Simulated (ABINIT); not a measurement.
# In2Se3: relaxation of cell and atoms with LDA

Crystal: In2Se3.

```
In Se
1.0
     3.97541    0.00000    0.00000
     1.98610    3.44403    0.00000
     0.01644    0.02833    9.86408
In Se
2 3
Direct
  0.66685 0.66583 0.18963
  0.33315 0.33417 0.81037
  0.66656 0.66882 0.67635
  0.33344 0.33118 0.32365
  0.00000 0.00000 0.00000
```

The cell comes from a database or a generator and needn't be the stable form of this composition.

- Program: ABINIT 10.8.3 (patched build)
- Task: relaxation of cell and atoms
- Functional: LDA
- Potentials or basis: JTH PAW LDA v2.0
- Cutoff: 599 eV
- k mesh: 5 × 5 × 2
- Occupations: fermi-dirac, width 0.05 eV
- Spin: no spin polarisation
- Cell freedom (optcell): 2
- Cutoff smearing ecutsm (Ha): 0.5
- Optimiser (ionmov): 2
- Force stop (Ha/bohr): 5e-05
- Fine-grid cutoff: 1197.3 eV

| Quantity | Value |
| --- | --- |
| Relaxed volume | 23.95 Å³/atom |
| Relaxed cell | a = 3.935 Å, b = 3.934 Å, c = 8.933 Å, α = 89.85°, β = 89.93°, γ = 59.99° |
| Space group after relaxing (to 0.05 Å) | P-3m1 (No. 164) |
| Energy gained by relaxing | 19.5 meV/atom |
| Ionic steps | 26 |
| Pressure after relaxing | 0.0 GPa |
| Band gap on the k mesh | none (metal or under the smearing width) |
| Valence electrons inside the program's atomic spheres | In 11.16; Se 3.95, 3.93 |

Step by step:
| step | energy change (eV) | largest force (eV/Å) | pressure (GPa) | volume (Å³) |
| --- | --- | --- | --- | --- |
| 1 | 0.0000 | 0.1507 | -2.61 | 135.05 |
| 2 | -0.0164 | 0.1005 | -2.14 | 133.98 |
| 3 | -0.0484 | 0.2198 | 0.09 | 129.30 |
| 4 | -0.0499 | 0.1910 | -0.01 | 129.37 |
| 5 | -0.0550 | 0.0619 | -0.16 | 128.89 |
| 6 | -0.0553 | 0.0857 | -0.09 | 128.60 |
| 7 | -0.0559 | 0.1095 | 0.02 | 128.19 |
| 8 | -0.0574 | 0.1412 | 0.20 | 127.42 |
| 9 | -0.0607 | 0.1784 | 0.47 | 125.86 |
| 10 | -0.0671 | 0.2022 | 0.76 | 123.45 |
| 11 | -0.0795 | 0.1176 | 1.26 | 118.95 |
| 12 | -0.0509 | 0.2236 | 1.85 | 114.54 |
| 13 | -0.0918 | 0.0762 | 0.31 | 119.69 |
| 14 | -0.0938 | 0.0445 | 0.09 | 119.83 |
| 15 | -0.0951 | 0.0460 | -0.06 | 119.83 |
| 16 | -0.0956 | 0.0472 | -0.07 | 119.80 |
| 17 | -0.0968 | 0.0597 | -0.03 | 119.73 |
| 18 | -0.0973 | 0.0447 | 0.00 | 119.75 |
| 19 | -0.0975 | 0.0202 | 0.01 | 119.79 |
| 20 | -0.0975 | 0.0139 | 0.00 | 119.80 |
| 21 | -0.0975 | 0.0138 | 0.00 | 119.79 |
| 22 | -0.0976 | 0.0140 | -0.01 | 119.76 |
| 23 | -0.0976 | 0.0127 | -0.01 | 119.73 |
| 24 | -0.0976 | 0.0080 | 0.00 | 119.72 |
| 25 | -0.0976 | 0.0034 | 0.00 | 119.73 |
| 26 | -0.0976 | 0.0015 | 0.00 | 119.75 |

Final structure:
```
In Se
1.0
     3.93480    0.00125   -0.00114
     1.96689    3.40744   -0.00192
     0.01346    0.02417    8.93321
In Se
2 3
Direct
  0.66687 0.66552 0.20098
  0.33313 0.33448 0.79902
  0.66640 0.66874 0.64839
  0.33360 0.33126 0.35161
  0.00000 0.00000 0.00000
```

Levels at points of the mesh, in eV from the Fermi level:
```tsv
k point	band 18	band 19	band 20	band 21	band 22	band 23	band 24	band 25	band 26	band 27
(0.00, 0.00, 0.00)	-0.77	-0.76	-0.27	-0.26	-0.12	0.56	2.88	3.06	4.79	4.79
(0.00, 0.00, 0.50)	-0.99	-0.60	-0.59	-0.36	-0.34	2.14	2.40	2.90	4.59	4.59
```

Wall time 17 min on 4 MPI ranks on Arm Neoverse V2, with other jobs on the host, peak memory 0.68 GiB a rank.

Caveat: the k mesh is coarse (spacing up to 0.36 Å⁻¹), so the values aren't converged.
